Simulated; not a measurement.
**Equation of state of YSe**

```cif
data_structure
_symmetry_space_group_name_H-M 'Fm-3m'
_symmetry_Int_Tables_number 225
_cell_length_a 5.7568
_cell_length_b 5.7568
_cell_length_c 5.7568
_cell_angle_alpha 90.000
_cell_angle_beta 90.000
_cell_angle_gamma 90.000
_cell_volume 190.78
loop_
_atom_site_label
_atom_site_type_symbol
_atom_site_symmetry_multiplicity
_atom_site_Wyckoff_symbol
_atom_site_fract_x
_atom_site_fract_y
_atom_site_fract_z
_atom_site_occupancy
Y1 Y 4 b 0.50000 0.00000 0.00000 1
Se1 Se 4 a 0.00000 0.00000 0.00000 1
```

The runs use the primitive cell with vectors (0.000, 2.878, 2.878), (2.878, 0.000, 2.878), (2.878, 2.878, 0.000) Å, to which the k mesh refers.

The structure is cubic, space group Fm-3m (No. 225). Conventional cell: a = 5.757 Å, b = 5.757 Å, c = 5.757 Å, α = 90.00°, β = 90.00°, γ = 90.00°. Y (site symmetry m-3m) is surrounded by 6 Se at 2.88 Å. Se (site symmetry m-3m) has 6 Y at 2.88 Å as nearest neighbours.

Structure from Materials Project entry mp-2637 (possibly hypothetical), not relaxed further.

Spin polarisation is left out, and whether a magnetic state lies lower isn't shown here.

Levels of theory: DFT, PBE, all-electron LAPW, scalar-relativistic; DFT, PBE, PAW with the program's default frozen-core files, scalar-relativistic.

For LAPW: a Γ-centred 11×11×11 k mesh, Fermi–Dirac smearing of 0.03 eV, basis error target 0.5 meV/atom, no spin polarisation. PAW takes a cutoff of 420 eV at this cell. The runs share mesh, smearing and spin set-up. Plane-wave (PAW) pressures include the program's estimate of the Pulay term.

The cell above is scaled evenly, with fractional coordinates and shape held.

| V/V(cell) | V (Å³/atom) | P, LAPW (GPa) | P, PAW (GPa) | free energy over the lowest listed, PAW (meV/atom) |
| --- | --- | --- | --- | --- |
| 0.9405 | 22.429 | ? | ? | ? |
| 0.9800 | 23.371 | 2.27 | 2.27 | 4.2 |
| 1.0000 | 23.848 | 0.57 | 0.57 | 0.0 |
| 1.0200 | 24.325 | -0.97 | -0.97 | 0.6 |
| 1.0600 | 25.279 | -3.58 | -3.58 | 14.5 |

Task: Fill in the row V/V(cell) = 0.9405.

Result: P, LAPW (GPa) = 6.24, P, PAW (GPa) = 6.24, free energy over the lowest listed, PAW (meV/atom) = 28.8.

Task: What do Birch–Murnaghan fits to the pressures give?

Result: LAPW: V0 = 24.02 Å³/atom, B0 = 78 GPa, B0′ = 4.4; PAW: V0 = 24.02 Å³/atom, B0 = 78 GPa, B0′ = 4.4.

PAW's V0 lies 0.00 % from the all-electron value and its B0 0.0 %. Symmetry fixes shape and coordinates here, so this is the relaxed modulus.

Run times: 10 timed runs behind this (inputs of 2 atoms) needed 4.2 to 21 s of wall time each (median 14 s), on one thread (processor not recorded). The program was a development build.
